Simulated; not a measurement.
HgTe, space group P3_121: an equation of state with a fit, run with the program's Python interface.

`eos_hgte.py`:
```python
"""Energy against volume for HgTe, with a fit."""

import dft as az
import numpy as np

ECUT = 500
OCCUPATIONS = "fixed"
KGRID = (6, 6, 2)

vectors0 = np.array([
    [4.655438, 0.0, 0.0],
    [-2.327719, 4.031727, 0.0],
    [0.0, 0.0, 10.423189],
])
sites = [
    ("Hg", [0.316142, 0.316142, 0.0]),
    ("Hg", [0.0, 0.683858, 2 / 3]),
    ("Hg", [0.683858, 0.0, 1 / 3]),
    ("Te", [0.485571, 0.485571, 0.5]),
    ("Te", [0.0, 0.514429, 1 / 6]),
    ("Te", [0.514429, 0.0, 5 / 6]),
]


def build(cell):
    crystal = az.Crystal(lattice=az.Lattice.of(cell))
    for symbol, position in sites:
        crystal = crystal.atom(symbol, position)
    return crystal

# scale the volume, keep shape and fractions
volumes, energies, pressures = [], [], []
for scale in np.linspace(0.88, 1.12, 7):
    cell = vectors0 * scale ** (1 / 3)
    job = (
        build(cell).calculation()
        .basis(ECUT)  # plane waves up to this kinetic energy
        .occupations(OCCUPATIONS)
        .functional(az.Functional.R2SCAN)
        .kpoints(*KGRID)  # the mesh must be finer for metals
        .stress()  # positive in compression
    )
    r = job.run().report
    volumes.append(abs(np.linalg.det(cell)) / len(sites))
    energies.append(r["free_energy_ev"] / len(sites))
    pressures.append(np.trace(r["stress_gpa"]) / 3)
    print(f"V = {volumes[-1]:8.4f} A^3/atom  F = {energies[-1]:.5f} eV/atom  P = {pressures[-1]:8.3f} GPa")

# third-order Birch-Murnaghan: a cubic in V^(-2/3)
x = np.array(volumes) ** (-2 / 3)
poly = np.polynomial.Polynomial.fit(x, energies, 3).convert()
roots = poly.deriv().roots()
x0 = min((r.real for r in roots if abs(r.imag) < 1e-9 and poly.deriv(2)(r.real) > 0), key=lambda r: abs(r - x.mean()))
v0 = x0 ** -1.5
b0 = 4 / 9 * poly.deriv(2)(x0) * v0 ** (-7 / 3) * 160.21766
b1 = 4 + 2 / 3 * x0 * poly.deriv(3)(x0) / poly.deriv(2)(x0)
print(f"V0 = {v0:.4f} A^3/atom, B0 = {b0:.1f} GPa, dB/dP = {b1:.2f}")
```

Its results, one of them left out:

| V (Å³/atom) | F less the lowest row shown (meV/atom) |
| --- | --- |
| 28.694 | ? |
| 29.998 | 31.24 |
| 31.302 | 6.57 |
| 32.606 | 0.00 |
| 33.911 | 7.61 |
| 35.215 | 26.30 |
| 36.519 | 53.61 |

What is the missing energy at 28.694 Å³ an atom?

A third-order Birch-Murnaghan fit, E = E0 + (9 V0 B0 / 16) [(t - 1)³ B' + (t - 1)² (6 - 4t)] with t = (V0/V)^(2/3), through the 6 rows shown gives V0 = 32.505 Å³, B0 = 44.0 GPa, B' = 5.12 and E0 = -0.04 meV. At V = 28.694 Å³, t = 1.08671, and the fit extrapolates to 79.11 meV. The run gave 79.02 meV, a miss of 0.09 meV.

Reading the output:
- Shape and fractional positions are held along the curve, so the bulk modulus is an upper value where they are free to relax.
- For a gap this small the mesh is coarse, and bands can meet between its points.
- Pressure is positive in compression.
- Spin-orbit coupling, which matters for elements this heavy, is left out.
- This cell is a computed structure, which may not be the phase found in nature.
- Wall time of the script: 110 s on 1 thread of Intel(R) Xeon(R) Platinum 8488C (Sapphire Rapids), with other jobs on the host, peak memory 0.97 GiB.
